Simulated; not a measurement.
BiPd2Pb:

```
Bi Pb Pd
1.0
     3.58550   -4.33850    0.00000
     3.58550    4.33850    0.00000
    -1.74681    0.00000    5.29427
Bi Pb Pd
2 2 4
Direct
  0.05700 0.50500 0.58000
  0.50500 0.05700 0.58000
  0.64100 0.64100 0.02200
  0.12000 0.12000 0.00000
  0.66100 0.17300 0.12400
  0.17300 0.66100 0.12400
  0.55100 0.55100 0.47200
  0.96100 0.96100 0.46200
```

| Item | Value |
| --- | --- |
| Program | unnamed code |
| Task | single point |
| Functional | PBE |
| Potentials or basis | built-in PAW |
| Cutoff | 420 eV (not typed: the program's choice for these potentials) |
| k mesh | 5 × 5 × 5 |
| Occupations | fermi-dirac, width 0.05 eV |
| Spin | no spin polarisation |

On this cell: pressure 5.8 GPa; largest force 0.793 eV/Å; band gap on the k mesh none (metal or under the smearing width).

The same run follows on a disturbed copy (atoms moved at random, drawn with an rms of 0.05 Å):

```xyz
8
Lattice="3.5855 -4.3385 0.0000 3.5855 4.3385 0.0000 -1.7468 0.0000 5.2943" Properties=species:S:1:pos:R:3 pbc="T T T"
Bi    0.9806    1.9475    3.1118
Bi    1.0134   -1.9452    3.0599
Pb    4.5474   -0.0250    0.1057
Pb    0.8747   -0.0095   -0.0447
Pd    2.7512   -2.0633    0.6843
Pd    2.7756    2.1202    0.6093
Pd    3.1387   -0.0046    2.5194
Pd    6.0993    0.0115    2.4372
```

Task: What changes?

Result: The energy (extrapolated to zero smearing) moves by +6.1 meV/atom; pressure 5.8 GPa; largest force 0.727 eV/Å; band gap on the k mesh none (metal or under the smearing width).

Forces on the atoms (eV/Å):
```
Bi   0.245 -0.102 -0.522
Bi  -0.162  0.082 -0.059
Pb   0.378  0.179 -0.595
Pb  -0.018  0.181  0.459
Pd  -0.148 -0.451 -0.063
Pd  -0.145 -0.004  0.525
Pd  -0.209  0.235  0.343
Pd   0.059 -0.119 -0.089
```

Stress tensor (GPa, compression positive):
```
 5.54  0.16 -0.18
 0.16  5.54  0.10
-0.18  0.10  6.45
```

Caveats: spin-orbit coupling is left out, which moves the levels of the heavy elements.

Cost: of two timed runs behind this (PBE single point; inputs of 8 atoms), the shorter took 14 s of wall time and the longer 22 s, on 4 threads of Arm Neoverse V1. Launch command: `dft run input.yaml --threads 4 --pin off --max-ram 11264MiB --backend cpu --events-out ev --progress --plain --runs-dir out`. The hosts were shared, so the times are rough. The program was a development build.
